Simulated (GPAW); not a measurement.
Runs of GPAW 26.7.0 on LiCl. Symmetry: Fm-3m, No. 225, cubic system. Conventional cell: a = 5.130 Å, b = 5.130 Å, c = 5.130 Å, α = 90.00°, β = 90.00°, γ = 90.00°. Cl (site symmetry m-3m) is surrounded by 6 Li at 2.56 Å. Around Li (site symmetry m-3m) lie 6 Cl at 2.56 Å. 

```tsv
task	level	potentials or basis	cell	k mesh	cutoff (eV)	smearing	maxiter	optimizer	fmax	max steps	convergence	gap on the mesh (eV)	pressure (GPa)	relaxed volume (Å³/atom)
relaxation of cell and atoms	PBEsol+D4	PAW data sets generated in the run's folder for this functional, pw	relaxed	9 × 9 × 9	800	fermi-dirac 0.05 eV	150	BFGS	0.02 eV/Å	60	density=1e-05 forces=0.0001	6.47	0.1	15.92
relaxation of cell and atoms	PBEsol+D3(BJ)	PAW data sets generated in the run's folder for this functional, pw	relaxed	9 × 9 × 9	800	fermi-dirac 0.05 eV	150	BFGS	0.02 eV/Å	60	density=1e-05 forces=0.0001	6.66	0.0	15.44
single point	PBE	GPAW PAW data sets (gpaw-data 1.2.1), pw	as given	7 × 7 × 7	600	fermi-dirac 0.05 eV	120	-	-	-	default	6.32	0.4	-
single point	PBEsol	PAW data sets generated in the run's folder for this functional, pw	as given	9 × 9 × 9	800	fermi-dirac 0.05 eV	150	-	-	-	-	6.12	-1.2	-
single point	PBEsol	PAW data sets generated in the run's folder for this functional, pw	atoms moved at random, drawn with an rms of 0.05 Å	9 × 9 × 9	800	fermi-dirac 0.05 eV	150	-	-	-	-	6.11	-1.0	-
dielectric tensor	PBE	GPAW PAW data sets (gpaw-data 1.2.1), pw	as given	7 × 7 × 7	600	fermi-dirac 0.001 eV	150	-	-	-	-	6.32	-	-
dielectric tensor	LDA	the program's PAW data sets (release 1.2.1) made for this functional, pw	as given	7 × 7 × 7	600	fermi-dirac 0.001 eV	150	-	-	-	-	5.99	-	-
relaxation of cell and atoms	PBEsol	PAW data sets generated in the run's folder for this functional, pw	relaxed	9 × 9 × 9	800	fermi-dirac 0.05 eV	150	BFGS	0.02 eV/Å	60	density=1e-05 forces=0.0001	6.34	0.1	16.25
relaxation of cell and atoms	PBEsol+D3(BJ)+ATM	PAW data sets generated in the run's folder for this functional, pw	relaxed	9 × 9 × 9	800	fermi-dirac 0.05 eV	150	BFGS	0.02 eV/Å	60	density=1e-05 forces=0.0001	6.61	0.0	(a)
single point	LDA	the program's PAW data sets (release 1.2.1) made for this functional, pw	as given	7 × 7 × 7	600	fermi-dirac 0.05 eV	120	-	-	-	default	5.99	-2.9	-
relaxation of cell and atoms	PBEsol+D3	PAW data sets generated in the run's folder for this functional, pw	relaxed	9 × 9 × 9	800	fermi-dirac 0.05 eV	150	BFGS	0.02 eV/Å	60	density=1e-05 forces=0.0001	6.55	0.2	(b)
```

Alike in all rows: no spin polarisation.

Question: Fill in the values left out.

Answer: (a) 15.56; (b) 15.70.

Caveats: an odd mesh through Γ misses points on the zone boundary, where band edges often lie; the real-space grid changes only in steps as the cell moves (some runs); the cutoff is short for stress and forces, so pressures can be off by a GPa or more (some runs); the long-wavelength limit can be off by a per cent or two (some runs).

Time and hardware: 11 timed runs behind this (inputs of 2 atoms) took 5 s to 5.1 min of wall time each (median 23 s), on one thread of various Arm Neoverse and Intel Xeon processors. Among them: PBE single point, 5 s; LDA single point, 5.6 s; PBEsol cell relaxation, 18 s; PBEsol+D3(BJ) cell relaxation, 23 s; PBEsol single point (2 runs), 7.8 to 55 s each; PBEsol+D4 cell relaxation, 35 s. Each time covers all that its run computed. The hosts were shared with other jobs.
